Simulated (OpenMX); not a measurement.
# Sn (Im-3m) in OpenMX: notebook

One crystal, Sn, is run at these levels: PBE; tasks: single point.

Everything below comes from runs of OpenMX 3.8.5. Logs are shortened: lines on timing, memory, paths and dates and some standing lists are left out, and cuts for length are marked.

### Step 1. The structure

It takes space group Im-3m (No. 229, cubic). The conventional cell has a = 3.631 Å, b = 3.631 Å, c = 3.631 Å, α = 90.00°, β = 90.00°, γ = 90.00°. Sn (site symmetry m-3m) is surrounded by 8 Sn at 3.14 Å.

This isn't the form of Sn at room conditions, which is tetragonal (white tin).

### Step 2. Single point, PBE

Sn.dat

```
System.CurrrentDirectory             ./
System.Name                          Sn
DATA.PATH                            ./DFT_DATA13
level.of.stdout                      1
level.of.fileout                     0
Species.Number                       1
<Definition.of.Atomic.Species
  Sn  Sn7.0-s3p2d2           Sn_PBE13
Definition.of.Atomic.Species>

Atoms.Number                         1
Atoms.SpeciesAndCoordinates.Unit     FRAC
<Atoms.SpeciesAndCoordinates
    1  Sn    0.0000000000    0.0000000000    0.0000000000   7.000  7.000
Atoms.SpeciesAndCoordinates>

Atoms.UnitVectors.Unit               Ang
<Atoms.UnitVectors
    -1.8156144697    1.8156144697    1.8156144697
     1.8156144697   -1.8156144697    1.8156144697
     1.8156144697    1.8156144697   -1.8156144697
Atoms.UnitVectors>

scf.XcType                           GGA-PBE
scf.SpinPolarization                 off
scf.ElectronicTemperature            580.226
scf.energycutoff                     500.0
scf.maxIter                          100
scf.EigenvalueSolver                 band
scf.Kgrid                            7 7 7
scf.Mixing.Type                      rmm-diisk
scf.Init.Mixing.Weight               0.05
scf.Min.Mixing.Weight                0.001
scf.Max.Mixing.Weight                0.3
scf.Mixing.History                   25
scf.Mixing.StartPulay                8
scf.criterion                        1.0e-8
scf.stress.tensor                    on
MD.Type                              nomd
```

Potentials or basis: OpenMX 2013 PBE set, Sn7.0-s3p2d2, grid cutoff 500 Ry.

Started as:

```
> openmx Sn.dat -nt 1 > Sn.std
```

Sn.out:

```text
Required cutoff energy (Ryd) for 3D-grids = 500.0000
      Used cutoff energy (Ryd) for 3D-grids = 513.5242, 513.5242, 513.5242
  Num. of grids of a-, b-, and c-axes = 35, 35, 35

  Num.Grid1.    35
  Num.Grid2.    35
  Num.Grid3.    35

  Cell_Volume =    161.557604245333 (Bohr^3)
  GridVol     =      0.003768107388 (Bohr^3)
  Cell vectors (bohr) of the grid cell (gtv)
    gtv_a = -0.098028967104,  0.098028967104,  0.098028967104
    gtv_b =  0.098028967104, -0.098028967104,  0.098028967104
    gtv_c =  0.098028967104,  0.098028967104, -0.098028967104
    |gtv_a| =  0.169791151637
    |gtv_b| =  0.169791151637
    |gtv_c| =  0.169791151637

***********************************************************

***********************************************************
                  SCF history at MD= 1
***********************************************************

   SCF=   1  NormRD=  1.000000000000  Uele= -10.408461453776
   SCF=   2  NormRD=  2.999272580286  Uele= -10.297601485729
   SCF=   3  NormRD=  2.957401123408  Uele= -10.288460750659
   SCF=   4  NormRD=  0.258827188766  Uele= -9.976270424273
   SCF=   5  NormRD=  0.220594687671  Uele= -10.025848731019
   SCF=   6  NormRD=  0.283379383352  Uele= -10.075166049952
   SCF=   7  NormRD=  0.203703068235  Uele= -10.072940640576
   SCF=   8  NormRD=  0.129451459238  Uele= -10.077941082636
   SCF=   9  NormRD=  0.182336392140  Uele= -10.120490921332
   SCF=  10  NormRD=  0.008407160978  Uele= -10.108534159466
   SCF=  11  NormRD=  0.006420404211  Uele= -10.109891452962
   SCF=  12  NormRD=  0.000700547591  Uele= -10.109327061909
   SCF=  13  NormRD=  0.000067570446  Uele= -10.109262779332
   SCF=  14  NormRD=  0.000013294283  Uele= -10.109257467932
   SCF=  15  NormRD=  0.000003566298  Uele= -10.109256430509
   SCF=  16  NormRD=  0.000000725701  Uele= -10.109256137956
   SCF=  17  NormRD=  0.000000178672  Uele= -10.109256081865
   SCF=  18  NormRD=  0.000000009730  Uele= -10.109256064533
   SCF=  19  NormRD=  0.000000002106  Uele= -10.109256063750

***********************************************************
        Total energy (Hartree) at MD = 1
***********************************************************

  Uele.        -10.109256063750

  Ukin.         51.222773098150
  UH0.        -714.198520866693
  UH1.           0.006607997628
  Una.         -38.162184102787
  Unl.         -11.482114935733
  Uxc0.         -6.363002854983
  Uxc1.         -6.363002854983
  Ucore.       654.295635456746
  Uhub.          0.000000000000
  Ucs.           0.000000000000
  Uzs.           0.000000000000
  Uzo.           0.000000000000
  Uef.           0.000000000000
  UvdW           0.000000000000
  Utot.        -71.043809062655

  Note:
[... 19 lines left out ...]
  (see also PRB 72, 045121(2005) for the energy contributions)

  Chemical potential (Hartree)      -0.147490201489

***********************************************************
           Eigenvalues (Hartree) of SCF KS-eq.
***********************************************************

   Chemical Potential (Hatree) =  -0.14749020148938
   Number of States            =  13.99999999999993
   Eigenvalues
              Up-spin           Down-spin

   kloop=0
   k1=  -0.42857 k2=  -0.42857 k3=  -0.42857

    1   -0.88882745944799  -0.88882745944799
    2   -0.88882742555950  -0.88882742555950
    3   -0.88171709650539  -0.88171709650539
    4   -0.87726799817641  -0.87726799817641
    5   -0.87726795166666  -0.87726795166666
    6   -0.28037328384578  -0.28037328384578
    7   -0.20524871218973  -0.20524871218973
    8   -0.20524724015954  -0.20524724015954
    9   -0.14474426067253  -0.14474426067253
   10   -0.01373012412716  -0.01373012412716
   11    0.09680201969515   0.09680201969515
   12    0.09680334313871   0.09680334313871
   13    0.61861786853395   0.61861786853395
   14    1.00223081371971   1.00223081371971
   15    1.12080925672887   1.12080925672887
   [... 4 higher levels ...]

   kloop=1
   k1=  -0.42857 k2=  -0.42857 k3=  -0.28571

    1   -0.88755572499585  -0.88755572499585
    2   -0.88656231255810  -0.88656231255810
    3   -0.88467962946497  -0.88467962946497
    4   -0.88006059920421  -0.88006059920421
    5   -0.87674627962712  -0.87674627962712
    6   -0.33388122954122  -0.33388122954122
    7   -0.27522883451723  -0.27522883451723
    8   -0.16388961300734  -0.16388961300734
    9   -0.14978576366837  -0.14978576366837
   10    0.07371458116676   0.07371458116676
   11    0.21105593321912   0.21105593321912
   12    0.27010139351147   0.27010139351147
   13    0.34526044337697   0.34526044337697
   14    0.63784560829228   0.63784560829228
   15    1.17919494909693   1.17919494909693
   [... 4 higher levels ...]

   [... 169 further k-points ...]

   kloop=171
   k1=   0.00000 k2=  -0.00000 k3=   0.00000

    1   -0.88913137689283  -0.88913137689283
    2   -0.88895200012153  -0.88895200012153
    3   -0.88895196909634  -0.88895196909634
    4   -0.88067456649604  -0.88067456649604
    5   -0.88067455320379  -0.88067455320379
    6   -0.58336461685441  -0.58336461685441
    7    0.20570957762950   0.20570957762950
    8    0.20584035495581   0.20584035495581
    9    0.20584038503859   0.20584038503859
   10    0.41261037943527   0.41261037943527
   11    0.41318646980180   0.41318646980180
   12    0.41318650355376   0.41318650355376
   13    0.49057843201514   0.49057843201514
   14    0.57681390742661   0.57681390742661
   15    0.57681393656107   0.57681393656107
   [... 4 higher levels ...]

***********************************************************
                   Mulliken populations
***********************************************************

  Total spin moment (muB)   0.000000000

                    Up spin      Down spin     Sum           Diff
      1   Sn      7.000000000  7.000000000  14.000000000   0.000000000

 Sum of MulP: up   =     7.00000 down          =     7.00000
              total=    14.00000 ideal(neutral)=    14.00000

  Decomposed Mulliken populations

    1   Sn          Up spin      Down spin     Sum           Diff
            multiple
  s           0    0.931484666  0.931484666   1.862969331   0.000000000
   sum over m      0.931484666  0.931484666   1.862969331   0.000000000
  s           1    0.029360551  0.029360551   0.058721102   0.000000000
   sum over m      0.029360551  0.029360551   0.058721102   0.000000000
  s           2    0.012564964  0.012564964   0.025129928   0.000000000
   sum over m      0.012564964  0.012564964   0.025129928   0.000000000
   sum over m+mul  0.973410180  0.973410180   1.946820361   0.000000000
  px          0    0.280666096  0.280666096   0.561332193   0.000000000
  py          0    0.280666478  0.280666478   0.561332956   0.000000000
  pz          0    0.280666225  0.280666225   0.561332450   0.000000000
   sum over m      0.841998799  0.841998799   1.683997599   0.000000000
  px          1   -0.016269275 -0.016269275  -0.032538549   0.000000000
  py          1   -0.016269233 -0.016269233  -0.032538465   0.000000000
  pz          1   -0.016269258 -0.016269258  -0.032538516   0.000000000
   sum over m     -0.048807765 -0.048807765  -0.097615530   0.000000000
   sum over m+mul  0.793191034  0.793191034   1.586382069   0.000000000
  d3z^2-r^2   0    1.003074719  1.003074719   2.006149438   0.000000000
  dx^2-y^2    0    1.003074729  1.003074729   2.006149457   0.000000000
  dxy         0    1.003578475  1.003578475   2.007156950   0.000000000
  dxz         0    1.003578474  1.003578474   2.007156948   0.000000000
  dyz         0    1.003578475  1.003578475   2.007156950   0.000000000
   sum over m      5.016884872  5.016884872  10.033769743   0.000000000
  d3z^2-r^2   1    0.046322645  0.046322645   0.092645289   0.000000000
  dx^2-y^2    1    0.046322638  0.046322638   0.092645277   0.000000000
  dxy         1    0.041289638  0.041289638   0.082579276   0.000000000
  dxz         1    0.041289259  0.041289259   0.082578519   0.000000000
  dyz         1    0.041289733  0.041289733   0.082579466   0.000000000
   sum over m      0.216513914  0.216513914   0.433027827   0.000000000
   sum over m+mul  5.233398785  5.233398785  10.466797571   0.000000000

***********************************************************
       xyz-coordinates (Ang) and forces (Hartree/Bohr)
***********************************************************

<coordinates.forces
  1
    1    Sn     0.00000   0.00000   0.00000   0.000000000000  0.000000000000  0.000000000000
coordinates.forces>

***********************************************************
       Fractional coordinates of the final structure
***********************************************************

     1     Sn     0.00000000000000   0.00000000000000   0.00000000000000
```

Run time: 87 s. Hardware: 1 thread of AMD EPYC, shared host; peak memory 0.51 GiB.

Results:

```
Free energy            : -1933.2086 eV
Pressure               : 12.1 GPa
Band gap on the k mesh : none (metal or under the smearing width)
```

Caveat: the basis has few d functions beyond the semicore shells, which can make volumes several per cent too large; the basis of atomic orbitals isn't converged, which shifts pressures, moduli and gaps.

### Step 3. Single point, PBE

This run uses another cell than the first one, of 25.03 Å³/atom, 1.045 times its volume.

Sn.dat: that of step 2 with these lines changed.

```diff
@@ -18,5 +18,5 @@
 <Atoms.UnitVectors
-    -1.8156144697    1.8156144697    1.8156144697
-     1.8156144697   -1.8156144697    1.8156144697
-     1.8156144697    1.8156144697   -1.8156144697
+    -1.8427171889    1.8427171889    1.8427171889
+     1.8427171889   -1.8427171889    1.8427171889
+     1.8427171889    1.8427171889   -1.8427171889
 Atoms.UnitVectors>
```

Potentials or basis: OpenMX 2013 PBE set, Sn7.0-s3p2d2, grid cutoff 500 Ry.

Started as:

```
> openmx Sn.dat -nt 1 > Sn.std
```

It took 76 s on 1 thread of AMD EPYC, shared host; peak memory 0.49 GiB.

The run converged. Its results:

```
Free energy            : -1933.2541 eV
Pressure               : 3.9 GPa
Band gap on the k mesh : none (metal or under the smearing width)
```

Levels at points of the mesh, in eV from the Fermi level:
| k point | band 4 | band 5 | band 6 | band 7 | band 8 | band 9 | band 10 | band 11 |
| --- | --- | --- | --- | --- | --- | --- | --- | --- |
| (0.00, 0.00, 0.00) | -20.19 | -20.19 | -11.63 | 8.99 | 8.99 | 8.99 | 14.59 | 14.61 |

Caveat: the basis has few d functions beyond the semicore shells, which can make volumes several per cent too large; the basis of atomic orbitals isn't converged, which shifts pressures, moduli and gaps.
